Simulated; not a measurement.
Runs of the program on Zr. The structure is hexagonal, space group P6_3/mmc (No. 194). The conventional cell has a = 3.232 Å, b = 3.232 Å, c = 5.147 Å, α = 90.00°, β = 90.00°, γ = 120.00°. Zr (site symmetry -6m2) is surrounded by 12 Zr at 3.18 to 3.23 Å.

```csv
task,level,cell,k mesh,cutoff (eV),pressure (GPa),relaxed volume (Å³/atom)
band structure,RPBE,as given,9 × 9 × 5,174,2.7,-
band structure,PBEsol,as given,9 × 9 × 5,174,(a),-
relaxation of cell and atoms,LDA,relaxed,9 × 9 × 5,-,0.0,21.80
relaxation of cell and atoms,BLYP,relaxed,9 × 9 × 5,-,0.0,24.17
relaxation of cell and atoms,BLYP+D4,relaxed,9 × 9 × 5,-,0.0,23.51
relaxation of cell and atoms,RPBE+D3(BJ),relaxed,9 × 9 × 5,-,0.0,17.43
relaxation of cell and atoms,RPBE+D4,relaxed,9 × 9 × 5,-,0.0,(b)
```

Alike in all rows: potentials or basis all-electron LAPW, scalar-relativistic; no spin polarisation; smearing fermi-dirac 0.05 eV; basis error allowed 0.001 eV/atom.

Estimate the missing entries.

(a) -3.3; (b) 23.39.

Caveats: the volume moved by over 15 % (some runs); the volume moved by -25 % from the deposited cell, more than functionals usually miss (some runs).

Runs at the PBE level aren't shown here.

Timing: 7 timed runs behind this (inputs of 2 atoms) took 12 to 64 s of wall time each (median 28 s), on one thread of Arm Neoverse V1 or Intel Xeon at 2.5 GHz (Skylake/Cascade Lake). Among them: PBEsol band structure, 12 s; LDA cell relaxation, 64 s. The times give a sense of scale, and aren't a controlled comparison. The hosts were shared, and the program was a development build.
